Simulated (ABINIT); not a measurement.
Here is an ABINIT 10.8.3 (patched build) calculation.

run.abi

```
# Pseudopotentials
pp_dirpath "./"
pseudos "Sn.upf, S.upf"

# Structure
acell 3*1.0 Angstrom
rprim
     3.6390000000     0.0000000000     0.0000000000
    -1.8195000000     3.1514664444     0.0000000000
     0.0000000000     0.0000000000     5.8680000000
ntypat 2
znucl 50 16
natom 3
typat 1 2 2
xred
     0.0000000000     0.0000000000     0.0000000000
     0.6666666667     0.3333333333     0.7500000000
     0.3333333333     0.6666666667     0.2500000000

# Plane-wave basis
ecut 32.0

# k points
kptopt 1
ngkpt 6 6 4
nshiftk 1
shiftk 0.0 0.0 0.0

# Exchange and correlation
ixc 7

# Bands and occupations
nband 17
occopt 3
tsmear 0.05 eV

# SCF cycle
nstep 100
tolvrs 1.0e-10

# Output
iomode 3
prtwf 0
prtden 0
prteig 0
prtebands 0
enunit 1
```

Potentials or basis: PseudoDojo NC SR LDA v0.4.1 standard.

Launch:

```bash
$ abinit run.abi > log 2>&1
```

(1) What does it give for the band gap on the k mesh?

(2) What does it give for the largest force?

Answers

(1) 1.27 eV, indirect (least direct gap 1.71 eV).

(2) 0.016 eV/Å.

Caveat: spin-orbit coupling is left out, which moves the levels of the heavy elements.

The LDA single point behind this (3 atoms in its input) took 47 s on one thread of Arm Neoverse V1. The host was shared with other jobs.
